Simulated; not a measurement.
Crystal: GdPd3.

```
Gd Pd
1.0
     4.08000    0.00000    0.00000
     0.00000    4.08000    0.00000
     0.00000    0.00000    4.08000
Gd Pd
1 3
Cartesian
  0.0000 0.0000 0.0000
  2.0400 2.0400 0.0000
  2.0400 0.0000 2.0400
  0.0000 2.0400 2.0400
```

* Program: an electronic-structure code
* Task: relaxation of cell and atoms
* Functional: LDA
* Potentials or basis: built-in PAW
* Cutoff: 420 eV (not typed: the program's choice for these potentials)
* k mesh: 7 × 7 × 7
* Occupations: fermi-dirac, width 0.05 eV
* Spin: collinear spin, ferromagnetic start
* Starting moments: [7.0, 0.0, 0.0, 0.0] μB

At the start: volume 16.98 Å³/atom.

Q: Where does the relaxation end?

A: It ends after 5 steps and the volume is 16.35 Å³/atom (-3.7 %); space group Pm-3m (No. 221, to 0.05 Å); moment 7.04 μB per cell.

The path:
```tsv
step	energy change (eV)	largest force (eV/Å)	volume (Å³)
1	0.0000	0.0000	67.92
2	-0.0445	0.0000	65.73
3	-0.0454	0.0000	65.39
4	-0.0454	0.0000	65.41
5	-0.0447	0.0000	65.41
```

Final structure:
```
Gd Pd
1.0
     4.02920    0.00000    0.00000
     0.00000    4.02920    0.00000
     0.00000    0.00000    4.02920
Gd Pd
1 3
Direct
  0.00000 0.00000 0.00000
  0.50000 0.50000 0.00000
  0.50000 0.00000 0.50000
  0.00000 0.50000 0.50000
```

Caveat: the plane-wave basis is chosen anew once the cell has moved, so the energies of steps on either side of that aren't comparable; without U or exact exchange the f levels are misplaced, which can close gaps and shift moments and volumes; the PAW data sets come from PBE, with cores solved anew for the run's functional, which leaves a small shift of forces and pressure.

The LDA cell relaxation behind this (4 atoms in its input) took 7 s (wall time) on 2 threads of AMD EPYC 9R45 (Zen 5), with a peak memory of 0.49 GiB. Launch command: `dft run input.yaml --threads 2 --pin off --max-ram 5632MiB --backend cpu --events-out ev --progress --plain --runs-dir out`. The host was shared, and the program was a development build.
